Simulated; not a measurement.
# Two runs on LiPb

The cell is COD entry 1522614, as deposited and not checked against the literature; nothing was relaxed. It is an old determination, and later ones may differ.

First run: DFT, PBE, all-electron LAPW, scalar-relativistic.

Command: `dft run input.yaml --threads 1 --pin off --max-ram 2048MiB --backend cpu --events-out ev --progress --plain --runs-dir out` The run took 12 s on 1 thread of Arm Neoverse V2 (shared host), peak memory 0.37 GiB.

```yaml
crystal:
  lattice:
    - [3.522, 0.0, 0.0]
    - [0.0, 3.522, 0.0]
    - [0.0, 0.0, 3.522]
  atoms:
    - { symbol: Li, position: [0.5, 0.5, 0.5] }
    - { symbol: Pb, position: [0.0, 0.0, 0.0] }
kpoints:
  mp_grid: { grid: [10, 10, 10] }
scf:
  occupations: { method: fermi_dirac, width: 0.03 }
hamiltonian:
  xc: pbe
  pseudopotentials: { kind: all_electron, lapw: { basis_error: 0.0001 } }
output:
  forces: true
  stress: true
  eigenvalues: true
```

Result: converged; pressure 1.36 GPa; 8 SCF iterations.

No spin–orbit coupling, which matters for the heavy atoms here.

A second run of a changed input logged this at its end:

```
Error: YAML parse error: `scf.occupations.method` is required: fixed only where the cell keeps a band gap throughout the run, explicit beside scf.occupations.values (under evaluate: without them), else a smearing such as fermi_dirac (scf.occupations.width is optional; its entry in the input reference gives the default)
```

Question: What was wrong with the input?

Answer: No occupation method, by this change (others could give a like log):
```diff
@@ -10,5 +10,5 @@
   mp_grid: { grid: [10, 10, 10] }
 scf:
-  occupations: { method: fermi_dirac, width: 0.03 }
+  max_iter: 60
 hamiltonian:
   xc: pbe
```
